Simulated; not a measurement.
Input and command of a plane-wave DFT calculation:

```yaml
crystal:
  lattice:
    - [6.509489454, 0.0, 0.0]
    - [0.0, 5.2564237872, 0.0]
    - [0.0, 0.0, 24.9497490612]
  atoms:
    - { symbol: Zn, position: [0.5, 0.9983827816, 0.3206445075] }
    - { symbol: Zn, position: [0.0, 0.9983827816, 0.3206445075] }
    - { symbol: O, position: [0.5, 0.6195172184, 0.3206445075] }
    - { symbol: O, position: [0.0, 0.6195172184, 0.3206445075] }
    - { symbol: Zn, position: [0.75, 0.4983827816, 0.3583027568] }
    - { symbol: Zn, position: [0.25, 0.4983827816, 0.3583027568] }
    - { symbol: O, position: [0.75, 0.1195172184, 0.3583027568] }
    - { symbol: O, position: [0.25, 0.1195172184, 0.3583027568] }
    - { symbol: Zn, position: [0.75, 0.9983827816, 0.4336192556] }
    - { symbol: Zn, position: [0.25, 0.9983827816, 0.4336192556] }
    - { symbol: O, position: [0.75, 0.6195172184, 0.4336192556] }
    - { symbol: O, position: [0.25, 0.6195172184, 0.4336192556] }
    - { symbol: Zn, position: [0.0007317616, 0.4945448644, 0.4677418043] }
    - { symbol: Zn, position: [0.4992535697, 0.4945425224, 0.467717808] }
    - { symbol: O, position: [-0.0013139027, 0.1160142083, 0.4739540622] }
    - { symbol: O, position: [0.5013696835, 0.1160388785, 0.4738981945] }
    - { symbol: Zn, position: [0.0192194367, 0.9852095035, 0.5478504929] }
    - { symbol: Zn, position: [0.4808170316, 0.9851220111, 0.5477429946] }
    - { symbol: O, position: [0.0042576666, 0.609857973, 0.5481847054] }
    - { symbol: O, position: [0.4953616744, 0.6097811665, 0.5481150398] }
    - { symbol: Zn, position: [0.2497881824, 0.4513901648, 0.577069746] }
    - { symbol: Zn, position: [0.7497471397, 0.4712055221, 0.5704422703] }
    - { symbol: O, position: [0.2502298458, 0.0990765374, 0.5911537149] }
    - { symbol: O, position: [0.7500139556, 0.1008121469, 0.5888026543] }
    - { symbol: C, position: [0.7494094276, 0.0441509872, 0.6455062081] }
    - { symbol: H, position: [0.8859985004, 0.1271405144, 0.6647452835] }
    - { symbol: H, position: [0.6078470939, 0.1174083259, 0.6640221857] }
    - { symbol: H, position: [0.7541350074, -0.1639279508, 0.6513937097] }
basis:
  ecutwfc: 420
kpoints:
  mp_grid: { grid: [3, 3, 1] }
hamiltonian:
  xc: pbe
  dispersion: d3bj
scf:
  occupations: { method: gaussian, width: 0.05 }
output:
  forces: true
  eigenvalues: true
  write_density: true
  volumetric_format: npy
efield:
  axis: 3
  dipole_correction: true
  ramp_width: 0.04
```

```bash
dft run input.yaml --threads 8 --pin off --max-ram 20480MiB --backend cpu --events-out ev --progress --plain --runs-dir out
```

Processor: Intel(R) Xeon(R) 6975P-C (Granite Rapids), 8 threads, on a host shared with other jobs.

Q: Estimate time, memory and problem size.

A: About 5.3 s on 8 threads of Intel(R) Xeon(R) 6975P-C (Granite Rapids), with other jobs on the host, peak memory 2.8 GiB. It solves 140 bands at 5 k points (the mesh reduced by the symmetry that the task leaves, which can be less than the crystal's) with about 16627 plane waves, in 9 SCF iterations.
